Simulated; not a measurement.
**MgTe: the effect of functional**

The system is MgTe.

```xyz
4
Lattice="4.5795 0.0000 0.0000 -2.2897 3.9659 0.0000 0.0000 0.0000 7.4265" Properties=species:S:1:pos:R:3 pbc="T T T"
Te    2.2897    1.3220    6.5724
Te    0.0000    2.6440    2.8592
Mg    2.2897    1.3220    3.7132
Mg    0.0000    2.6440    0.0000
```

The cell isn't the ideal one: volume scaled by 1.04.

Alike in all runs:

```yaml
Program: an electronic-structure code
Task: single point
Potentials_or_basis: all-electron LAPW, scalar-relativistic
Basis_error_allowed: 0.002 eV/atom
k_mesh: 7 × 7 × 4
Occupations: fermi-dirac, width 0.05 eV
Spin: no spin polarisation
```

Task: One run gave: gap on the mesh 2.14 eV; pressure -1.5 GPa; largest force 0.20 eV/Å. Which functional did it use?
A. r2SCAN
B. PBEsol
C. LDA

Result: C.

```csv
functional,cutoff,gap on the mesh (eV),pressure (GPa),largest force (eV/Å)
LDA,186 eV (chosen from the basis error),2.14,-1.5,0.20
PBEsol,185 eV (chosen from the basis error),2.26,-0.3,0.20
r2SCAN,185 eV (chosen from the basis error),3.08,0.1,0.22
```

Caveats: spin-orbit coupling is left out, which moves the levels of the heavy elements; an odd mesh through Γ misses points on the zone boundary, where band edges often lie (some runs).

Wall times with 4 atoms in the input: PBEsol single point, 19 s; LDA single point, 20 s; r2SCAN single point, 23 s. They ran on 2 threads of Arm Neoverse V1. The times give a sense of scale, and aren't a controlled comparison. The hosts were shared, so the times are rough. The program was a development build.
